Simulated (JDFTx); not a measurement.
TaS2:

```
CELL_PARAMETERS angstrom
1.66881 0.96349 6.32841
-1.66881 0.96349 6.32841
0.00000 -1.92698 6.32841
ATOMIC_POSITIONS crystal
Ta 0.16675 0.16675 0.16675
S 0.41845 0.41845 0.41845
S 0.58181 0.58181 0.58181
```

Measurements of this composition are mostly on another form, of space group No. 194.

- Program: JDFTx 1.7.0 (patched build)
- Task: single point
- Functional: PBE
- Potentials or basis: PseudoDojo-SR-PBE-0.5-standard
- Cutoff: 789 eV
- Density cutoff: 6313 eV
- k mesh: 9 × 9 × 9
- Occupations: fermi-dirac, width 0.05 eV
- Spin: no spin polarisation

On this cell: pressure 1.4 GPa; largest force 0.183 eV/Å; band gap on the k mesh none (metal or under the smearing width).

The same run follows on a disturbed copy (atoms moved at random, drawn with an rms of 0.05 Å):

```
Ta S
1.0
     1.66881    0.96349    6.32841
    -1.66881    0.96349    6.32841
     0.00000   -1.92698    6.32841
Ta S
1 2
Direct
  0.16365 0.16694 0.16935
  0.43277 0.41370 0.41052
  0.57900 0.56938 0.59627
```

Question: What does the disturbed cell give?

Answer: The energy (extrapolated to zero smearing) moves by +5.7 meV/atom; pressure 2.1 GPa; largest force 0.510 eV/Å; band gap on the k mesh none (metal or under the smearing width).

Forces on the atoms (eV/Å):
```
Ta   0.422 -0.036  0.103
S   -0.274 -0.188 -0.387
S   -0.148  0.223  0.284
```

Stress tensor (GPa, compression positive):
```
1.22 0.40 0.50
0.40 1.30 1.61
0.50 1.61 3.69
```

Caveats: the empty levels aren't tightly converged.

Of two timed runs behind this (PBE single point; inputs of 3 atoms), the shorter needed 12 min of wall time and the longer 47 min, on one thread of Arm Neoverse V2. Launch command: `jdftx -c 1 -i TaS2.in -o TaS2.out`. The hosts were shared with other jobs.
